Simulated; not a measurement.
## Varying the input for CaGe2

The reference input for the program (plane-wave DFT with PAW):

```yaml
crystal:
  lattice:
    - [1.9876862757, 1.1475912063, 5.24761059]
    - [-1.9876862757, 1.1475912063, 5.24761059]
    - [0.0, -2.2951824126, 5.24761059]
  atoms:
    - { symbol: Ca, position: [0.0, 0.0, 0.0] }
    - { symbol: Ge, position: [0.798524, 0.798524, 0.798524] }
    - { symbol: Ge, position: [0.201476, 0.201476, 0.201476] }
basis:
  ecutwfc: 420
kpoints:
  mp_grid: { grid: [6, 6, 6] }
hamiltonian:
  xc: pbe
scf:
  occupations: { method: gaussian, width: 0.1 }
output:
  forces: true
  stress: true
  eigenvalues: true
```

Command:

```bash
dft run input.yaml --threads 1 --pin off --max-ram 1331MiB --backend cpu --events-out ev --progress --plain --runs-dir out
```

The run converges in 8 SCF iterations on 32 irreducible k-points: pressure 1.34 GPa, largest force 0.196 eV/Å, no gap.

Settings here are deliberately varied, not converged. Each trial's input is given as a difference from the reference's; energies are extrapolated to zero smearing where there is one, and pressure is positive in compression.

Trial 1:

```diff
 basis:
-  ecutwfc: 420
+  ecutwfc: 140.0
 kpoints:
+  band_path: { path: [VBM, CBM], npoints: 5 }
 hamiltonian:
-  xc: pbe
+  xc: lda
 scf:
+  max_iter: 58
```

What happens?

The run converges in 8 SCF iterations on 32 irreducible k-points: pressure 0.88 GPa (unreliable at so low a cutoff), largest force 0.423 eV/Å (unreliable too), no gap. It warns that the cutoff lies under the recommended one, 420 eV for these potentials.

Trial 2:

```diff
 hamiltonian:
-  xc: pbe
+  xc: revpbe
```

How does this run end?

The run converges in 8 SCF iterations on 32 irreducible k-points: pressure 2.67 GPa, largest force 0.217 eV/Å, no gap. Forces of revPBE on these PAW sets can be off by 10 %.

Trial 3:

```diff
 kpoints:
-  mp_grid: { grid: [6, 6, 6] }
+  mp_grid: { grid: [3, 6, 1] }
```

What happens?

The run converges in 7 SCF iterations on 10 irreducible k-points: energy 33.8 meV per atom above the reference, pressure 1.31 GPa, largest force 0.446 eV/Å, gap on the sampled k-points 0.78 eV (the reference is a metal, so it comes from the sampling or the changed settings). It warns that the mesh lowers the symmetry.

Trial 4:

```diff
 kpoints:
-  mp_grid: { grid: [6, 6, 6] }
+  mp_grid: { grid: [2, 4, 3] }
 hamiltonian:
+  dispersion: d3bjatm
 scf:
+  convergence: { dr2_threshold: "1e-11 eV" }
```

What does the program give?

The run converges in 11 SCF iterations on 14 irreducible k-points: pressure -0.78 GPa, largest force 0.265 eV/Å, no gap. It warns that the mesh lowers the symmetry.

Trial 5:

```diff
 scf:
-  occupations: { method: gaussian, width: 0.1 }
+  occupations: { method: fixed }
+  max_iter: 80
+  convergence: { dr2_threshold: "1e-11 eV" }
```

What does the program give?

The run converges in 9 SCF iterations on 32 irreducible k-points: energy 1.13 meV per atom above the reference, pressure 1.45 GPa, largest force 0.176 eV/Å, no gap. It warns that bands overlap at the filling; that the bands looked metallic on the way.

Wall-clock times with 3 atoms in the input: PBE+D3(BJ)+ATM single point, 4.1 s; revPBE single point, 5.6 s; PBE single point (3 runs), 2.8 to 7.5 s each; LDA single point, 11 s. They ran on one thread (processor not recorded). Each time covers all that its run computed. The program was a development build.
